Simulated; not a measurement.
# Al₂O₃: an elastic constant from a strain scan

Theory: DFT LDA, scalar-relativistic, plane waves, PAW. Cutoff 420 eV, Γ-centred 12×12×4 k-points, Gaussian smearing of 0.05 eV. No spin polarisation. Energies are free energies at this smearing, counted from the undisturbed cell; pressure is positive in compression.

Reference structure (relaxed at this level; this form isn't the usual structure):

```
Al O
1.0
     2.83811    0.00000    0.00000
    -1.41905    2.45787    0.00000
     0.00000    0.00000    9.33995
Al O
2 3
Cartesian
  1.4191 2.4579 1.3726
  1.4191 2.4579 7.9673
  0.0000 1.6386 2.0401
  1.4191 0.8193 0.0000
  0.0000 1.6386 7.2999
```

The cell holds layers and no dispersion correction was added, so their binding is poorly described.

The cell is strained by ε times the Voigt pattern (0, 0, 0, 1, 0, 0) (xx, yy, zz, yz, xz, xy; engineering shear) with fractional coordinates fixed. The cell holds 5 atoms in V0 = 65.15 Å³. The stress column is τ = (1/V0) dE/dε, got from the stress tensor σ (compression positive) at each point as −det(1 + εP) σ : P(1 + εP)⁻¹, with P the pattern as a tensor.

```csv
ε,ΔE (meV/atom),τ (GPa)
-0.1312,43.657,-8.405
-0.1125,31.864,-7.106
-0.0937,21.969,-5.847
-0.0750,14.003,-4.634
-0.0562,7.828,-3.445
-0.0375,3.480,-2.286
-0.0187,0.862,-1.136
0.0000,0.000,0.000
0.0187,0.862,1.136
0.0375,3.480,2.286
0.0562,7.828,3.445
0.0750,14.003,4.634
0.0937,21.969,5.847
0.1125,31.864,7.106
0.1312,43.657,8.405
0.1500,?,?
```

Question: Which combination of elastic constants does this scan measure, and how large is it?

Answer: For small ε, τ = τ0 + Kε with K = pᵀCp, which for this pattern is C44 in the Cartesian frame shown. The parabola through τ at ε = -0.0187, 0 and 0.0187 has slope K = 61 GPa at zero. The energies per cell, E = NΔE, of the same two points give K = 2[E(ε₊)/ε₊ − E(ε₋)/ε₋]/[(ε₊ − ε₋)V0] = 61 GPa, in agreement. These are clamped-ion values.

Question: Predict the withheld row at ε = 0.1500 from the harmonic law, and compare.

Answer: ΔE = V0(τ0 ε + Kε²/2)/N = 55.601 meV/atom and τ = 9.12 GPa. The calculation gives 57.556 meV/atom and 9.77 GPa, a miss of 3.5 % of the harmonic energy, so the harmonic law still holds here.

Forces appear on the atoms along this scan, and letting them relax would lower the energy and soften the response.

Cost: 9 runs of about 2.2 core-minutes in all, on Intel Xeon Platinum 8259CL (Skylake/Cascade Lake) (shared hosts).